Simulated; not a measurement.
Ta₂Co (I4/mcm)

Theory: DFT PBE, scalar-relativistic, plane waves, PAW.

Cutoff 420 eV; k points 10×10×10 on the computed 6-atom cell (Γ-centred); Gaussian smearing, width 0.10 eV; no spin polarisation.

The structure is relaxed at this level of theory with its symmetry kept. Whether it is the stable form of this composition wasn't checked.

```cif
data_structure
_symmetry_space_group_name_H-M 'I4/mcm'
_symmetry_Int_Tables_number 140
_cell_length_a 6.1272
_cell_length_b 6.1272
_cell_length_c 4.9788
_cell_angle_alpha 90.000
_cell_angle_beta 90.000
_cell_angle_gamma 90.000
_cell_volume 186.92
loop_
_atom_site_label
_atom_site_type_symbol
_atom_site_symmetry_multiplicity
_atom_site_Wyckoff_symbol
_atom_site_fract_x
_atom_site_fract_y
_atom_site_fract_z
_atom_site_occupancy
Ta1 Ta 8 h 0.16108 0.66108 0.00000 1
Co1 Co 4 a 0.00000 0.00000 0.25000 1
```

Q: Formation energy from the elements' standard states (uncorrected)?

A: -0.258 eV/atom.

Q: Density of states at the Fermi level?

A: 4.92 states/eV per cell.

Q: Löwdin character within 0.5 eV of the Fermi level?

A: Ta 5d 61 %, Co 3d 25 %, unprojected 8 %.

Q: Bulk modulus?

A: 222 GPa.

Q: Its pressure derivative?

A: 4.1.

Q: Bader charges (e)?

A: Ta (4 in the cell) 0.58, Co (2 in the cell) -1.16.

Spin-orbit coupling is left out, which matters for the bands of heavy elements. Spin polarisation was left out, and a magnetic state may lie lower.

A ferromagnetic start lost its moments in a first run, so spin was left out; other magnetic orders weren't tried.

Cost: 9 runs of about 13 core-minutes in all, on Intel Xeon Platinum 8488C (Sapphire Rapids) (shared hosts).